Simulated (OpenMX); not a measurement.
ScB2:

```
CELL_PARAMETERS angstrom
3.15000 0.00000 0.00000
-1.57500 2.72798 0.00000
0.00000 0.00000 3.52000
ATOMIC_POSITIONS crystal
Sc 0.00000 0.00000 0.00000
B 0.66667 0.33333 0.50000
B 0.33333 0.66667 0.50000
```

| Item | Value |
| --- | --- |
| Program | OpenMX 3.8.5 |
| Task | single point |
| Functional | PBE |
| Potentials or basis | OpenMX 2013 PBE set, Sc7.0-s3p2d2, B7.0-s2p2d1, grid cutoff 400 Ry |
| k mesh | 11 × 11 × 9 |
| Occupations | fermi-dirac, width 0.05 eV |
| Spin | no spin polarisation |

On this cell: pressure -0.8 GPa; largest force 0.007 eV/Å; band gap on the k mesh none (metal or under the smearing width).

The same run follows on a disturbed copy (atoms moved at random, drawn with an rms of 0.05 Å):

```
Sc B
1.0
     3.15000    0.00000    0.00000
    -1.57500    2.72798    0.00000
     0.00000    0.00000    3.52000
Sc B
1 2
Direct
  0.00754 0.99281 0.99273
  0.64789 0.34442 0.50063
  0.34732 0.66109 0.48738
```

Problem. What changes?

Solution. The energy (extrapolated to zero smearing) moves by +49.6 meV/atom; pressure 0.9 GPa; largest force 2.199 eV/Å; band gap on the k mesh none (metal or under the smearing width).

Forces in eV/Å, atoms in the order of the input:
```
Sc  -0.420  0.229  0.048
B    1.972 -0.906 -0.351
B   -1.552  0.677  0.299
```

Caveats: the basis of atomic orbitals isn't converged, which shifts pressures, moduli and gaps.

Run times: two timed runs behind this (PBE single point; inputs of 3 atoms) took 2.8 min of wall time each, on one thread of Arm Neoverse V2. Launch command: `openmx ScB2.dat -nt 1 > ScB2.std`. The hosts were shared with other jobs, which can slow a run.
